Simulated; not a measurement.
ThS:

```xyz
2
Lattice="0.0000 2.8410 2.8410 2.8410 0.0000 2.8410 2.8410 2.8410 0.0000" Properties=species:S:1:pos:R:3 pbc="T T T"
Th    0.0000    0.0000    0.0000
S     2.8410    2.8410    2.8410
```

Base run:

```yaml
Program: an electronic-structure code
Functional: r2SCAN
Potentials_or_basis: built-in PAW
Cutoff: "500 eV (not typed: the program's choice for these potentials)"
k_mesh: 8 × 8 × 8
Occupations: fermi-dirac, width 0.05 eV
Spin: no spin polarisation
```

Its results: band gap on the k mesh none (metal or under the smearing width); pressure 2.9 GPa.

**Question.** The run is repeated on the same cell with these changes: functional from r2SCAN to BLYP; cutoff from 500 eV (not typed: the program's choice for these potentials) to 420 eV (not typed: the program's choice for these potentials). What comes out?

**Answer.** Band gap on the k mesh none (metal or under the smearing width); pressure 9.0 GPa.

Caveats: spin-orbit coupling is left out, which moves the levels of the heavy elements; the PAW data sets come from PBE, with cores solved anew for the run's functional, which leaves a small shift of forces and pressure; the magnetic or orbital state may not be the lowest (some runs).

Wall times with 2 atoms in the input: BLYP band structure, 1.3 s; r2SCAN band structure, 1.8 s. They ran on 2 threads of Intel Xeon 6975P-C (Granite Rapids). This isn't a like-for-like benchmark. The hosts were shared with other jobs. The program was a development build.
